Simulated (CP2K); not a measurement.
Crystal: InTe.

```
CELL_PARAMETERS angstrom
4.35578 0.00000 0.00000
2.17789 3.77221 0.00000
2.17789 1.25740 3.55648
ATOMIC_POSITIONS crystal
Te 0.50000 0.50000 0.50000
In 0.00000 0.00000 0.00000
```

```yaml
Program: CP2K 2026.2
Task: single point
Functional: PBE
Potentials_or_basis: POTENTIAL_UZH Te GTH-PBE-q6, In GTH-PBE-q13; TZVP-MOLOPT-PBE-GTH basis
Density_cutoff: 6123 eV
k_mesh: 8 × 8 × 8
Occupations: fermi-dirac, width 0.05 eV
Spin: no spin polarisation
```

On this cell: pressure 3.4 GPa; largest force zero by symmetry; band gap on the k mesh none (metal or under the smearing width).

The same run follows on a disturbed copy (atoms moved at random, drawn with an rms of 0.05 Å):

```
Te In
1.0
     4.35578    0.00000    0.00000
     2.17789    3.77221    0.00000
     2.17789    1.25740    3.55648
Te In
1 1
Direct
  0.50239 0.50564 0.49263
  0.00029 0.98794 0.00505
```

Problem. What changes?

Solution. The energy (extrapolated to zero smearing) moves by +2.6 meV/atom; pressure 3.5 GPa; largest force 0.145 eV/Å; band gap on the k mesh none (metal or under the smearing width).

Forces on the atoms (eV/Å):
```
Te  -0.044 -0.105  0.091
In   0.044  0.104 -0.091
```

Stress tensor (GPa, compression positive):
```
 3.51  0.06 -0.08
 0.06  3.42 -0.07
-0.08 -0.07  3.46
```

Caveats: the basis of atomic orbitals isn't converged, which shifts pressures, moduli and gaps.

Of two timed runs behind this (PBE single point; inputs of 2 atoms), the shorter took 52 s of wall time and the longer 72 s, on one thread of Arm Neoverse V1. Launch command: `OMP_NUM_THREADS=1 cp2k.psmp -i inte_scf.inp -o inte_scf.out`. The hosts were shared with other jobs, which can slow a run.
